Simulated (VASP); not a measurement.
# LaB4 (P4/mbm) in VASP: single point with PBE

Aim: the single point of LaB4 with PBE.

Program: VASP 6.6.1. These are calculated values, not measurements. Logs are shortened: lines on timing, memory, paths and dates and some standing lists are left out, and cuts for length are marked.

### 1 The structure

Symmetry: P4/mbm, No. 127, tetragonal system. Conventional cell: a = 7.320 Å, b = 7.320 Å, c = 4.188 Å, α = 90.00°, β = 90.00°, γ = 90.00°. La (site symmetry m2m) is surrounded by 18 B at 2.81 to 3.15 Å. B (site symmetry m) is surrounded by 5 B at 1.78 to 1.83 Å. B (site symmetry 4) has 5 B at 1.73 to 1.79 Å as nearest neighbours. B (site symmetry m2m) has 3 B at 1.78 to 1.84 Å as nearest neighbours.

The cell is a database's computed one.

### 2 Single point, PBE

INCAR reads:

```
PREC = Accurate ; ENCUT = 520
EDIFF = 1E-6 ; ISMEAR = 0
SIGMA = 0.1 ; LREAL = Auto
LASPH = True ; NELM = 100
ALGO = Fast ; ISIF = 2
LWAVE = False ; LCHARG = False
GGA = PE ; NBANDS = 62
```

KPOINTS reads:

```
Automatic mesh
0
Gamma
  4 4 4
```

POSCAR reads:

```
LaB4
1.0
    7.3196563700      0.0000000000      0.0000000000
    0.0000000000      7.3196563700      0.0000000000
    0.0000000000      0.0000000000      4.1875777200
La B
4 16
Direct
    0.6837738200      0.1837738200      0.0000000000
    0.8162261800      0.6837738200      0.0000000000
    0.1837738200      0.3162261800      0.0000000000
    0.3162261800      0.8162261800      0.0000000000
    0.4612155600      0.3271162200      0.5000000000
    0.5387844400      0.6728838100      0.5000000000
    0.3271162200      0.5387844400      0.5000000000
    0.6728838100      0.4612155600      0.5000000000
    0.0000000000      0.0000000000      0.2063991400
    0.5000000000      0.5000000000      0.7936008600
    0.0000000000      0.0000000000      0.7936008600
    0.5000000000      0.5000000000      0.2063991400
    0.0888133900      0.5888133600      0.5000000000
    0.4111866100      0.0888133900      0.5000000000
    0.5888133600      0.9111866400      0.5000000000
    0.9111866400      0.4111866100      0.5000000000
    0.1728837800      0.0387844400      0.5000000000
    0.9612155600      0.1728837800      0.5000000000
    0.0387844400      0.8271161900      0.5000000000
    0.8271161900      0.9612155600      0.5000000000
```

Potentials or basis: VASP PAW PBE potentials, release 64 (La, B).

Command:

```sh
> cat potpaw_PBE.64/La/POTCAR potpaw_PBE.64/B/POTCAR > POTCAR
> mpirun -np 1 vasp_std > vasp.out
```

OUTCAR:

```text
PREC = Accurate
   ENCUT = 520
   EDIFF = 1E-6
   ISMEAR = 0
   LREAL = Auto
   LASPH = True
   NELM = 100
   ISIF = 2
   GGA = PE

 ion  position               nearest neighbor table
   1  0.684  0.184  0.000-   9 2.81  10 2.81  11 2.81  12 2.81  20 2.85  20 2.85   5 2.85   5 2.85
                             8 2.92   8 2.92  18 2.92  18 2.92
   2  0.816  0.684  0.000-   9 2.81  10 2.81  11 2.81  12 2.81   8 2.85  19 2.85   8 2.85  19 2.85
                             6 2.92   6 2.92  20 2.92  20 2.92
   3  0.184  0.316  0.000-   9 2.81  10 2.81  11 2.81  12 2.81   7 2.85  18 2.85   7 2.85  18 2.85
                             5 2.92  17 2.92  17 2.92   5 2.92
   4  0.316  0.816  0.000-   9 2.81  10 2.81  11 2.81  12 2.81   6 2.85   6 2.85  17 2.85  17 2.85
                            19 2.92  19 2.92   7 2.92   7 2.92
   5  0.461  0.327  0.500-  14 1.78  12 1.79  10 1.79   7 1.83   8 1.83   1 2.85   1 2.85   3 2.92
                             3 2.92
   6  0.539  0.673  0.500-  15 1.78  12 1.79  10 1.79   7 1.83   8 1.83   4 2.85   4 2.85   2 2.92
                             2 2.92
   7  0.327  0.539  0.500-  13 1.78  12 1.79  10 1.79   5 1.83   6 1.83   3 2.85   3 2.85   4 2.92
                             4 2.92
   8  0.673  0.461  0.500-  16 1.78  12 1.79  10 1.79   5 1.83   6 1.83   2 2.85   2 2.85   1 2.92
                             1 2.92
   9  0.000  0.000  0.206-  11 1.73  17 1.79  18 1.79  19 1.79  20 1.79   2 2.81   3 2.81   4 2.81
[... 5 lines left out ...]
  12  0.500  0.500  0.206-  10 1.73   7 1.79   5 1.79   8 1.79   6 1.79   2 2.81   3 2.81   4 2.81
                             1 2.81
  13  0.089  0.589  0.500-   7 1.78  19 1.78  16 1.84
  14  0.411  0.089  0.500-   5 1.78  17 1.78  15 1.84
  15  0.589  0.911  0.500-   6 1.78  20 1.78  14 1.84
  16  0.911  0.411  0.500-  18 1.78   8 1.78  13 1.84
  17  0.173  0.039  0.500-  14 1.78  11 1.79   9 1.79  18 1.83  19 1.83   4 2.85   4 2.85   3 2.92
                             3 2.92
  18  0.961  0.173  0.500-  16 1.78  11 1.79   9 1.79  17 1.83  20 1.83   3 2.85   3 2.85   1 2.92
                             1 2.92
  19  0.039  0.827  0.500-  13 1.78  11 1.79   9 1.79  17 1.83  20 1.83   2 2.85   2 2.85   4 2.92
                             4 2.92
  20  0.827  0.961  0.500-  15 1.78  11 1.79   9 1.79  18 1.83  19 1.83   1 2.85   1 2.85   2 2.92
                             2 2.92

  LATTYP: Found a simple tetragonal cell.
 ALAT       =     7.3196563700
 C/A-ratio  =     0.5721003157

  Lattice vectors:

 A1 = (   7.3196563700,   0.0000000000,   0.0000000000)
 A2 = (   0.0000000000,   7.3196563700,   0.0000000000)
 A3 = (   0.0000000000,   0.0000000000,   4.1875777200)

Analysis of symmetry for initial positions (statically):
=====================================================================
 Subroutine PRICEL returns:
 Original cell was already a primitive cell.

 Routine SETGRP: Setting up the symmetry group for a
 simple tetragonal supercell.

 Subroutine GETGRP returns: Found 16 space group operations
 (whereof  8 operations were pure point group operations)
 out of a pool of 16 trial point group operations.

The static configuration has the point symmetry C_4h.
 The point group associated with its full space group is D_4h.

Analysis of symmetry for dynamics (positions and initial velocities):
=====================================================================
 Subroutine PRICEL returns:
 Original cell was already a primitive cell.

 Routine SETGRP: Setting up the symmetry group for a
 simple tetragonal supercell.

 Subroutine GETGRP returns: Found 16 space group operations
 (whereof  8 operations were pure point group operations)
 out of a pool of 16 trial point group operations.

The dynamic configuration has the point symmetry C_4h.
 The point group associated with its full space group is D_4h.

 Subroutine INISYM returns: Found 16 space group operations
 (whereof  8 operations are pure point group operations),
 and found     1 'primitive' translations

----------------------------------------------------------------------------------------

                                     Primitive cell

  volume of cell :     224.3594

  direct lattice vectors                    reciprocal lattice vectors
     7.319656370  0.000000000  0.000000000     0.136618435  0.000000000  0.000000000
     0.000000000  7.319656370  0.000000000     0.000000000  0.136618435  0.000000000
     0.000000000  0.000000000  4.187577720     0.000000000  0.000000000  0.238801538

  length of vectors
     7.319656370  7.319656370  4.187577720     0.136618435  0.136618435  0.238801538

  position of ions in fractional coordinates (direct lattice)
     0.683773820  0.183773820  0.000000000
     0.816226180  0.683773820  0.000000000
     0.183773820  0.316226180  0.000000000
     0.316226180  0.816226180  0.000000000
     0.461215560  0.327116220  0.500000000
     0.538784440  0.672883810  0.500000000
[... 12 lines left out ...]
     0.038784440  0.827116190  0.500000000
     0.827116190  0.961215560  0.500000000

  ion indices of the primitive-cell ions
   primitive index   ion index
                 1           1
                 2           2
                 3           3
                 4           4
                 5           5
                 6           6
[... 12 lines left out ...]
                19          19
                20          20

----------------------------------------------------------------------------------------

 KPOINTS: Automatic mesh

Automatic generation of k-mesh.
 Grid dimensions read from file:
 generate k-points for:    4    4    4

 Generating k-lattice:

  Cartesian coordinates                     Fractional coordinates (reciprocal lattice)
     0.034154609  0.000000000  0.000000000     0.250000000  0.000000000  0.000000000
     0.000000000  0.034154609  0.000000000     0.000000000  0.250000000  0.000000000
     0.000000000  0.000000000  0.059700384     0.000000000  0.000000000  0.250000000

  Length of vectors
     0.034154609  0.034154609  0.059700384

  Shift w.r.t. Gamma in fractional coordinates (k-lattice)
     0.000000000  0.000000000  0.000000000

 Subroutine IBZKPT returns following result:
 ===========================================

 Found     18 irreducible k-points:

 Following reciprocal coordinates:
            Coordinates               Weight
  0.000000  0.000000  0.000000      1.000000
  0.250000  0.000000  0.000000      4.000000
  0.500000  0.000000  0.000000      2.000000
  0.250000  0.250000  0.000000      4.000000
  0.500000  0.250000  0.000000      4.000000
  0.500000  0.500000  0.000000      1.000000
[... 10 lines left out ...]
  0.500000  0.250000  0.500000      4.000000
  0.500000  0.500000  0.500000      1.000000
   k-points           NKPTS =     18   k-points in BZ     NKDIM =     18   number of bands    NBANDS=     62
   number of dos      NEDOS =    301   number of ions     NIONS =     20
   total plane-waves  NPLWV =  93312
   dimension x,y,z NGX =    54 NGY =   54 NGZ =   32
   dimension x,y,z NGXF=   108 NGYF=  108 NGZF=   64
   ions per type =               4  16
   NGX,Y,Z   is equivalent  to a cutoff of  12.26, 12.26, 12.70 a.u.
   NGXF,Y,Z  is equivalent  to a cutoff of  24.53, 24.53, 25.41 a.u.
 SYSTEM =  unknown system
   PREC   = accura    normal or accurate (medium, high low for compatibility)
   ISTART =      0    job   : 0-new  1-cont  2-samecut
   ICHARG =      2    charge: 1-file 2-atom 10-const
   ISPIN  =      1    spin polarized calculation?
   LNONCOLLINEAR =      F non collinear calculations
   LSORBIT =      F    spin-orbit coupling
   LASPH  =      T    aspherical Exc in radial PAW
   ENCUT  =  520.0 eV  38.22 Ry    6.18 a.u.  13.61 13.61  7.79*2*pi/ulx,y,z
   NELM   =    100;   NELMIN=  2; NELMDL= -5     # of ELM steps
   EDIFF  = 0.1E-05   stopping-criterion for ELM
   LREAL  =      T    real-space projection
   EDIFFG = 0.1E-04   stopping-criterion for IOM
   NSW    =      0    number of steps for IOM
[... 5 lines left out ...]
   TEBEG  =    0.0;   TEEND  =   0.0 temperature during run
   PSTRESS=    0.0 pullay stress
   NELECT =      92.0000    total number of electrons
   NUPDOWN=      -1.0000    fix difference up-down
   EMIN   =  10.00;   EMAX   =-10.00  energy-range for DOS
   EFERMI =   0.00;   METHOD = LEGACY
   ISMEAR =     0;   SIGMA  =   0.10  broadening in eV -4-tet -1-fermi 0-gaus
   EFERMI_NEDOS =   21; number of points for ismear=-14 and -15
   IALGO  =     68    algorithm
   IMIX   =      4    mixing-type and parameters
     AMIX     =   0.40;   BMIX     =  1.00
     AMIX_MAG =   1.60;   BMIX_MAG =  1.00
  volume/ion in A,a.u.               =      11.22        75.70
  Fermi-wavevector in a.u.,A,eV,Ry     =   1.216250  2.298378 20.126594  1.479263
  Thomas-Fermi vector in A             =   2.351610
   LORBIT       =      0    0 simple, 1 ext, 2 COOP (PROOUT), +10 PAW based schemes
   GGA     = PE    functional components
   LHFCALC =     F    Hartree Fock is set to
   AEXX    =    0.0000 exact exchange contribution
   IVDW    =     0    specifies the selected vdW correction
   LEPSILON=     F    determine dielectric tensor
   LRPA    =     F    only Hartree local field effects (RPA)
 non-spin polarized calculation
 RMM-DIIS sequential band-by-band and
 Gauss-broadening in eV      SIGMA  =   0.10
  energy-cutoff  :      520.00
  volume of cell :      224.36
 maximum number of plane-waves:      6087
   NGX = 27   NGY = 27   NGZ = 15

 number of electron      92.0000002 magnetization

 Free energy of the ion-electron system (eV)
  ---------------------------------------------------
  ext. energy  EPLUGINS =         0.00000000
  ---------------------------------------------------
  free energy    TOTEN  =      -138.21062292 eV

  energy without entropy =     -138.20006816  energy(sigma->0) =     -138.20534554

 E-fermi :   8.5596     XC(G=0): -11.3487

 val. band max:        8.3901881023   @ k =   0.2500   0.2500   0.0000
 cond. band min:       8.5848085394   @ k =   0.2500   0.0000   0.2500
 fundamental gap:      0.1946204372
 Fermi energy:         8.5596219622

 k-point     1 :       0.0000    0.0000    0.0000
  band No.  band energies     occupation
      1     -23.4469      2.00000
      2     -23.3450      2.00000
      3     -23.3450      2.00000
      4     -23.3048      2.00000
      5      -8.6477      2.00000
      6      -7.8952      2.00000
[... 1087 lines left out ...]
     57      11.3138      0.00000
     58      11.3167      0.00000
 [bands above 58 left out]

------------------------ aborting loop because EDIFF is reached ----------------------------------------

  FORCE on cell =-STRESS in cart. coord.  units (eV):
  Direction    XX          YY          ZZ          XY          YZ          ZX
  --------------------------------------------------------------------------------------
  -------------------------------------------------------------------------------------
  Total       -0.6237416     -0.6237416     -0.9114959      0.0000000      0.0000000      0.0000000
  in kB       -4.4542138     -4.4542138     -6.5091015      0.0000000      0.0000000      0.0000000
  external PRESSURE =      -5.1391763 kB  Pullay stress =       0.0000000 kB

 VOLUME and BASIS-vectors are now :
 -----------------------------------------------------------------------------
  energy-cutoff  :      520.00
  volume of cell :      224.36
      direct lattice vectors                 reciprocal lattice vectors
     7.319656370  0.000000000  0.000000000     0.136618435  0.000000000  0.000000000
     0.000000000  7.319656370  0.000000000     0.000000000  0.136618435  0.000000000
     0.000000000  0.000000000  4.187577720     0.000000000  0.000000000  0.238801538

 POSITION                                       TOTAL-FORCE (eV/Angst)
 -----------------------------------------------------------------------------------
      5.00499      1.34516      0.00000        -0.046736     -0.046736     -0.000000
      5.97450      5.00499      0.00000         0.046736     -0.046736     -0.000000
      1.34516      2.31467      0.00000        -0.046736      0.046736     -0.000000
      2.31467      5.97450      0.00000         0.046736      0.046736     -0.000000
      3.37594      2.39438      2.09379        -0.024409     -0.116297     -0.000000
      3.94372      4.92528      2.09379         0.024409      0.116297     -0.000000
[... 12 lines left out ...]
      0.28389      6.05421      2.09379         0.024409     -0.116297     -0.000000
      6.05421      7.03577      2.09379        -0.116297     -0.024409     -0.000000
 -----------------------------------------------------------------------------------
    total drift:                                0.000010     -0.000010      0.000000

  FREE ENERGIE OF THE ION-ELECTRON SYSTEM (eV)
  ---------------------------------------------------
  free  energy   TOTEN  =      -138.2106229160 eV

  energy  without entropy=     -138.2000681602  energy(sigma->0) =     -138.20534554
```

Run time: 19 min. Hardware: 1 thread of Intel Xeon 6975P-C (Granite Rapids), shared host; peak memory 0.4 GiB.

What came out:

- Free energy: -138.2106 eV
- Pressure: -0.5 GPa
- Largest force: 0.219 eV/Å
- Band gap on the k mesh: none (metal or under the smearing width)

Forces on the atoms (eV/Å):
```
La  -0.047 -0.047  0.000
La   0.047 -0.047  0.000
La  -0.047  0.047  0.000
La   0.047  0.047  0.000
B   -0.024 -0.116  0.000
B    0.024  0.116  0.000
B   -0.116  0.024  0.000
B    0.116 -0.024  0.000
B    0.000  0.000 -0.219
B    0.000  0.000  0.219
B    0.000  0.000  0.219
B    0.000  0.000 -0.219
B   -0.036 -0.036  0.000
B    0.036 -0.036  0.000
B   -0.036  0.036  0.000
B    0.036  0.036  0.000
B    0.116  0.024  0.000
B   -0.024  0.116  0.000
B    0.024 -0.116  0.000
B   -0.116 -0.024  0.000
```

Stress tensor (GPa, compression positive):
```
-0.45  0.00  0.00
 0.00 -0.45  0.00
 0.00  0.00 -0.65
```

Caveat: the k mesh is coarse (spacing up to 0.38 Å⁻¹), so the values aren't converged.
